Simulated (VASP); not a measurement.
# CdO (Monteponite) (Fm-3m) in VASP: a series of runs, part 2 of 2

VASP 6.6.1. Earlier steps stand in the parts before.

**3. Relaxation of cell and atoms, vdW-DF-cx**

Contents of INCAR:

```
AGGAC    = 0.0          
ALGO     = Normal         # electronic algorithm
EDIFF    = 1E-6           # SCF threshold, eV
EDIFFG   = -0.02          # ionic threshold
ENCUT    = 600            # plane-wave cutoff, eV
GGA      = CX             # functional
IBRION   = 2              # ionic algorithm
ISIF     = 3              # what is computed and relaxed
ISMEAR   = -1             # smearing method
LASPH    = T              # aspherical terms in the spheres
LCHARG   = F              # write CHGCAR
LREAL    = F              # projectors in reciprocal space
LUSE_VDW = T            
LWAVE    = F              # write WAVECAR
NELM     = 100            # most SCF steps
NSW      = 40             # ionic steps
PREC     = Accurate       # precision mode
SIGMA    = 0.05           # smearing width, eV
```

Contents of KPOINTS:

```
k-points
0
Gamma
  10 10 10
```

Contents of POSCAR:

```
CdO
1.0
    0.0000000000      2.3495000000      2.3495000000
    2.3495000000      0.0000000000      2.3495000000
    2.3495000000      2.3495000000      0.0000000000
Cd O
1 1
Direct
    0.0000000000      0.0000000000      0.0000000000
    0.5000000000      0.5000000000      0.5000000000
```

Potentials or basis: VASP PAW PBE potentials, release 64 (Cd, O).

Command:

```
cat potpaw_PBE.64/Cd/POTCAR potpaw_PBE.64/O/POTCAR > POTCAR
mpirun -np 1 vasp_std > vasp.out
```

Run time: 2.7 min. Hardware: 1 thread of Intel Xeon Platinum 8375C at 2.90GHz (Ice Lake), shared host; peak memory 0.33 GiB.

Results (log left out):

| Quantity | Value |
| --- | --- |
| Free energy | -3.1785 eV |
| Relaxed volume | 13.11 Å³/atom |
| Relaxed cell | a = 3.334 Å, b = 3.334 Å, c = 3.334 Å, α = 60.00°, β = 60.00°, γ = 60.00° |
| Space group after relaxing (to 0.05 Å) | Fm-3m (No. 225) |
| Energy gained by relaxing | 0.6 meV/atom |
| Ionic steps | 3 |
| Pressure after relaxing | 0.0 GPa |
| Band gap on the k mesh | none (metal or under the smearing width) |

The path:
```tsv
step	energy change (eV)	largest force (eV/Å)	pressure (GPa)	volume (Å³)
1	0.0000	0.0000	1.52	25.94
2	-0.0007	0.0000	-1.04	26.40
3	-0.0013	0.0000	-0.01	26.21
```

Final structure:
```xyz
2
Lattice="0.0000 2.3577 2.3577 2.3577 0.0000 2.3577 2.3577 2.3577 0.0000" Properties=species:S:1:pos:R:3 pbc="T T T"
Cd    0.0000    0.0000    0.0000
O     2.3577    2.3577    2.3577
```

Levels at points of the mesh, in eV from the Fermi level:
```
           k point  band 6  band 7  band 8  band 9  band 10  band 11  band 12  band 13
(0.00, 0.00, 0.00)   -6.53   -1.47   -1.47   -1.47    -0.65    14.78    16.76    16.76
(0.50, 0.00, 0.00)   -6.29   -3.97   -0.17   -0.17     4.23     7.02    11.65    11.65
(0.50, 0.50, 0.00)   -5.84   -4.45   -2.44   -2.44     3.58     8.31    11.01    13.03
```

Caveat: the PAW data sets were made with another functional, which shifts forces and pressure a little; this crystal is a semiconductor, whose small gap the functional closes, so the metal is an error of the method. Zero-point motion and thermal expansion aren't in these numbers.

**4. Relaxation of cell and atoms, vdW-DF2**

Contents of INCAR:

```
SYSTEM = CdO
  PREC = Accurate
  ENCUT = 600
  EDIFF = 1E-6
  ISMEAR = -1
  SIGMA = 0.05
  LREAL = .False.
  LASPH = .True.
  NELM = 60
  ALGO = Normal
  ISIF = 3
  LWAVE = .False.
  LCHARG = .False.
  GGA = ML
  LUSE_VDW = .True.
  AGGAC = 0.0
  ZAB_VDW = -1.8867
  IBRION = 2
  NSW = 60
  EDIFFG = -0.01
```

Contents of KPOINTS:

```
regular mesh
0
Gamma
  10 10 10
  0 0 0
```

POSCAR is that of step 3.

Potentials or basis: VASP PAW PBE potentials, release 64 (Cd, O).

Command:

```
cat potpaw_PBE.64/Cd/POTCAR potpaw_PBE.64/O/POTCAR > POTCAR
mpirun -np 1 vasp_std > vasp.out
```

OUTCAR:

```text
SYSTEM = CdO
   PREC = Accurate
   ENCUT = 600
   EDIFF = 1E-6
   ISMEAR = -1
   LREAL = .False.
   LASPH = .True.
   NELM = 60
   ISIF = 3
   GGA = ML
   IBRION = 2
   NSW = 60
   EDIFFG = -0.01

 ion  position               nearest neighbor table
   1  0.000  0.000  0.000-   2 2.35   2 2.35   2 2.35   2 2.35   2 2.35   2 2.35
   2  0.500  0.500  0.500-   1 2.35   1 2.35   1 2.35   1 2.35   1 2.35   1 2.35

  LATTYP: Found a face centered cubic cell.
 ALAT       =     4.6990000000

  Lattice vectors:

 A1 = (   0.0000000000,   2.3495000000,   2.3495000000)
 A2 = (   2.3495000000,   0.0000000000,   2.3495000000)
 A3 = (   2.3495000000,   2.3495000000,   0.0000000000)

Analysis of symmetry for initial positions (statically):
=====================================================================
 Subroutine PRICEL returns:
 Original cell was already a primitive cell.

 Routine SETGRP: Setting up the symmetry group for a
 face centered cubic supercell.

 Subroutine GETGRP returns: Found 48 space group operations
 (whereof 48 operations were pure point group operations)
 out of a pool of 48 trial point group operations.

The static configuration has the point symmetry O_h .

Analysis of symmetry for dynamics (positions and initial velocities):
=====================================================================
 Subroutine PRICEL returns:
 Original cell was already a primitive cell.

 Routine SETGRP: Setting up the symmetry group for a
 face centered cubic supercell.

 Subroutine GETGRP returns: Found 48 space group operations
 (whereof 48 operations were pure point group operations)
 out of a pool of 48 trial point group operations.

The dynamic configuration has the point symmetry O_h .

 Subroutine INISYM returns: Found 48 space group operations
 (whereof 48 operations are pure point group operations),
 and found     1 'primitive' translations

----------------------------------------------------------------------------------------
[... 134 lines left out ...]

 number of electron      18.0000002 magnetization

 Free energy of the ion-electron system (eV)
  ---------------------------------------------------
  ext. energy  EPLUGINS =         0.00000000
  ---------------------------------------------------
  free energy    TOTEN  =        -2.68037934 eV

  energy without entropy =       -2.67983895  energy(sigma->0) =       -2.68010915

------------------------ aborting loop because EDIFF is reached ----------------------------------------

  FORCE on cell =-STRESS in cart. coord.  units (eV):
  Direction    XX          YY          ZZ          XY          YZ          ZX
  --------------------------------------------------------------------------------------
  -------------------------------------------------------------------------------------
  Total        2.6878884      2.6878884      2.6878884      0.0000000      0.0000000     -0.0000000
  in kB      166.0219339    166.0219339    166.0219339      0.0000000      0.0000000     -0.0000000
  external PRESSURE =     166.0219339 kB  Pullay stress =       0.0000000 kB
[... 63 lines left out ...]
--------------------------------------- Ionic step        3  -------------------------------------------

 number of electron      18.0000006 magnetization

 Free energy of the ion-electron system (eV)
  ---------------------------------------------------
  ext. energy  EPLUGINS =         0.00000000
  ---------------------------------------------------
  free energy    TOTEN  =        -2.82590618 eV

  energy without entropy =       -2.82533042  energy(sigma->0) =       -2.82561830

 E-fermi :   1.1671     XC(G=0): -10.8754

 val. band max:        0.9850045714   @ k =   0.5000   0.0000   0.0000
 cond. band min:       1.5230033997   @ k =   0.1000   0.0000   0.0000
 fundamental gap:      0.5379988283
 Fermi energy:         1.1670528309

 k-point     1 :       0.0000    0.0000    0.0000
  band No.  band energies     occupation
      1     -15.5107      2.00000
      2      -5.6756      2.00000
      3      -5.6756      2.00000
      4      -5.6756      2.00000
      5      -5.4288      2.00000
      6      -5.4288      2.00000
      7       0.0690      2.00000
      8       0.0690      2.00000
      9       0.0690      2.00000
     10       0.4622      2.00000
     11      16.5297      0.00000
     12      17.3178      0.00000
     13      17.3178      0.00000
[... 354 lines left out ...]
  band No.  band energies     occupation
      1     -15.0626      2.00000
      2      -5.9136      2.00000
      3      -5.5897      2.00000
      4      -5.4240      2.00000
      5      -5.3165      2.00000
      6      -5.2330      2.00000
      7      -2.0178      2.00000
      8      -0.4529      2.00000
      9      -0.3722      2.00000
     10       4.8527      0.00000
     11       9.3654      0.00000
     12      11.7750      0.00000
     13      13.3742      0.00000

 [... further k-points ...]

------------------------ aborting loop because EDIFF is reached ----------------------------------------

  FORCE on cell =-STRESS in cart. coord.  units (eV):
  Direction    XX          YY          ZZ          XY          YZ          ZX
  --------------------------------------------------------------------------------------
  -------------------------------------------------------------------------------------
  Total       -0.0000036     -0.0000036     -0.0000036      0.0000000      0.0000000      0.0000000
  in kB       -0.0002002     -0.0002002     -0.0002002      0.0000000      0.0000000      0.0000000
  external PRESSURE =      -0.0002002 kB  Pullay stress =       0.0000000 kB
[... 21 lines left out ...]
  energy  without entropy=       -2.8253304211  energy(sigma->0) =       -2.82561830

Total vdW correction in eV:      3.4783075

 reached required accuracy - stopping structural energy minimisation
```

Wall time 3.4 min (1 thread of Intel Xeon Platinum 8375C at 2.90GHz (Ice Lake), shared host); peak memory 0.33 GiB.

Results:

| Property | Result |
| --- | --- |
| Free energy | -2.8259 eV |
| Relaxed volume | 14.54 Å³/atom |
| Relaxed cell | a = 3.452 Å, b = 3.452 Å, c = 3.452 Å, α = 60.00°, β = 60.00°, γ = 60.00° |
| Space group after relaxing (to 0.05 Å) | Fm-3m (No. 225) |
| Energy gained by relaxing | 72.8 meV/atom |
| Ionic steps | 3 |
| Pressure after relaxing | 0.0 GPa |
| Band gap on the k mesh | none (metal or under the smearing width) |

The path:
| step | energy change (eV) | largest force (eV/Å) | pressure (GPa) | volume (Å³) |
| --- | --- | --- | --- | --- |
| 1 | 0.0000 | 0.0000 | 16.60 | 25.94 |
| 2 | -0.0942 | 0.0000 | -6.82 | 31.32 |
| 3 | -0.1455 | 0.0000 | 0.00 | 29.08 |

Final structure:
```xyz
2
Lattice="0.0000 2.4408 2.4408 2.4408 0.0000 2.4408 2.4408 2.4408 0.0000" Properties=species:S:1:pos:R:3 pbc="T T T"
Cd    0.0000    0.0000    0.0000
O     2.4408    2.4408    2.4408
```

Levels at points of the mesh, in eV from the Fermi level:
```tsv
k point	band 7	band 8	band 9	band 10	band 11	band 12
(0.00, 0.00, 0.00)	-1.10	-1.10	-1.10	-0.70	15.36	16.15
(0.50, 0.00, 0.00)	-3.69	-0.18	-0.18	4.49	6.22	11.20
(0.50, 0.50, 0.00)	-3.60	-1.92	-1.92	3.08	8.06	11.22
```

Caveat: the PAW data sets were made with another functional, which shifts forces and pressure a little; the volume moved by +12 % from the deposited cell, more than functionals usually miss; this crystal is a semiconductor, whose small gap the functional closes, so the metal is an error of the method. Zero-point motion and thermal expansion aren't in these numbers.

**5. For comparison**

An earlier run on the cell as given: functional PBE; potentials or basis VASP PAW PBE potentials, release 64 (Cd, O); cutoff 520 eV; k mesh 10 × 10 × 10; occupations fermi-dirac, width 0.05 eV; no spin polarisation.

- Pressure: 7.6 GPa
- Band gap on the k mesh: none (metal or under the smearing width)

**6. Overview**

```csv
task,level,cell,cutoff (eV),smearing,gap on the mesh (eV),pressure (GPa),relaxed volume (Å³/atom)
single point,PBE,as given,520,gaussian 0.013 eV,none,7.6,-
relaxation of cell and atoms,vdW-DF-cx,relaxed,600,fermi-dirac 0.05 eV,none,0.0,13.11
relaxation of cell and atoms,vdW-DF2,relaxed,600,fermi-dirac 0.05 eV,none,0.0,14.54
single point,PBE,as given,520,fermi-dirac 0.05 eV,none,7.6,-
```

Alike in all rows: potentials or basis VASP PAW PBE potentials, release 64 (Cd, O); no spin polarisation; k mesh 10 × 10 × 10.

Caveats: this crystal is a semiconductor, whose small gap the functional closes, so the metal is an error of the method; the PAW data sets were made with another functional, which shifts forces and pressure a little (some runs); the volume moved by +12 % from the deposited cell, more than functionals usually miss (some runs).

Total energies depend on the potentials used, so only differences within one code and one set of settings carry meaning.
